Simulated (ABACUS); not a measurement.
# VIr under changes of volume

One of the cells (14.004 Å³/atom); the others are scaled copies at fixed shape and fractional positions:

```
Ir V
1.0
     2.76974    0.00000    0.00000
     0.00000    2.76974    0.00000
     0.00000    0.00000    3.65100
Ir V
1 1
Cartesian
  0.0000 0.0000 0.0000
  1.3849 1.3849 1.8255
```

- Program: ABACUS 3.10.1
- Functional: PBE
- Potentials or basis: PseudoDojo NC SR 0.4.1 PBE standard
- Cutoff: 1143 eV
- Density cutoff: 4572 eV
- Basis: plane waves
- k mesh: 10 × 10 × 7
- Occupations: fermi-dirac, width 0.05 eV
- Spin: collinear spin, ferromagnetic start
- Starting moments: [0.6, 2.0] μB

```tsv
volume (Å³/atom)	energy over the lowest point (meV/atom)	pressure (GPa)
13.164	34.18	16.5
13.444	11.63	9.5
13.724	0.65	3.3
14.004	0.00	-2.3
14.284	8.59	-7.3
14.564	?	?
14.844	49.62	-15.7
```

What does the run at 14.564 Å³/atom give?

Energy over the lowest point 25.43 meV/atom; pressure -11.7 GPa.

Worked out: A Birch-Murnaghan fit of order 3 (a polynomial in V^(-2/3)) to the other rows has its minimum at 13.88 Å³/atom with B0 = V·E''(V) = 275 GPa and B' = 4.6 at fixed shape and positions, which overstates the stiffness. It gives 25.42 meV/atom at 14.564 Å³/atom, against the run's 25.43, and -dE/dV = -11.8 GPa, against -11.7.

Energies are extrapolated to zero smearing.

Timing: 7 timed runs behind this (PBE equation of state; inputs of 2 atoms) needed 20 to 32 s of wall time each (median 23 s), on 4 MPI ranks of Intel Xeon Platinum 8488C (Sapphire Rapids). Launch command: `OMP_NUM_THREADS=1 mpirun -np 4 abacus > log`. The hosts were shared with other jobs, which can slow a run.
